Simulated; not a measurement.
**La: the effect of functional**

La:

```xyz
1
Lattice="-2.1238 2.1238 2.1238 2.1238 -2.1238 2.1238 2.1238 2.1238 -2.1238" Properties=species:S:1:pos:R:3 pbc="T T T"
La    0.0000    0.0000    0.0000
```

This isn't the form of La at room conditions, which is double hcp.

Alike in all runs:

- Program: an electronic-structure code
- Task: band structure
- Potentials or basis: all-electron LAPW, scalar-relativistic
- Basis error allowed: 0.001 eV/atom
- k mesh: 9 × 9 × 9
- Occupations: fermi-dirac, width 0.05 eV
- Spin: no spin polarisation

```tsv
functional	cutoff	pressure (GPa)
PBEsol	123 eV (chosen from the basis error)	?
LDA	123 eV (chosen from the basis error)	-3.8
r2SCAN	124 eV (chosen from the basis error)	-0.2
```

Task: What does the run with functional PBEsol give?

Result: Pressure -2.5 GPa.

Timing: 3 timed runs behind this took 3.6 to 5.2 s of wall time each, on 2 threads of AMD EPYC 7R43 (Zen 3). The hosts were shared, and the program was a development build.
